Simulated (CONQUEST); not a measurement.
CdS (Hawleyite) under changes of volume

One of the cells (24.808 Å³/atom); the others are scaled copies at fixed shape and fractional positions:

```xyz
4
Lattice="4.1246 0.0000 0.0000 0.0000 4.1246 0.0000 0.0000 0.0000 5.8330" Properties=species:S:1:pos:R:3 pbc="T T T"
Cd    0.0000    0.0000    0.0000
Cd    2.0623    2.0623    2.9165
S     0.0000    2.0623    1.4583
S     2.0623    0.0000    4.3748
```

| Item | Value |
| --- | --- |
| Program | CONQUEST 1.3 |
| Functional | PBEsol |
| Potentials or basis | PseudoDojo NC PBEsol, DZP, grid of 40 × 40 × 60 points |
| k mesh | 7 × 7 × 5 |
| Occupations | fermi-dirac, width 0.05 eV |
| Spin | no spin polarisation |

```csv
volume (Å³/atom),energy over the lowest point (meV/atom),pressure (GPa),gap on the mesh (eV)
23.319,?,?,?
23.815,12.35,3.4,1.30
24.312,4.00,2.0,1.24
24.808,0.04,0.6,1.19
25.304,0.00,-0.6,1.14
25.800,3.71,-1.7,1.08
26.296,10.50,-2.7,1.04
```

Problem. What does the run at 23.319 Å³/atom give?

Solution. Energy over the lowest point 25.29 meV/atom; pressure 5.0 GPa; gap on the mesh 1.36 eV.

Worked out: A Birch-Murnaghan fit of order 3 (a polynomial in V^(-2/3)) to the other rows has its minimum at 25.05 Å³/atom with B0 = V·E''(V) = 62 GPa and B' = 4.1. It gives 25.59 meV/atom at 23.319 Å³/atom, against the run's 25.29, and -dE/dV = 5.1 GPa, against 5.0. A straight line through the other rows of the gap, of slope -2.64 eV per unit of ln V, extrapolates to 1.35 eV, against the run's 1.36.

Energies are extrapolated to zero smearing.

Caveats: an odd mesh through Γ misses points on the zone boundary, where band edges often lie; the basis of atomic orbitals isn't converged, which shifts pressures, moduli and gaps; the run breaks the cell's symmetry a little (some runs). Spin-orbit coupling on Cd is left out.

Cost: 7 timed runs behind this (PBEsol equation of state) took 43 to 58 s of wall time each (median 49 s), on one thread of AMD EPYC 7R43 (Zen 3). Launch command: `OMP_NUM_THREADS=1 Conquest`. The hosts were shared, so the times are rough.
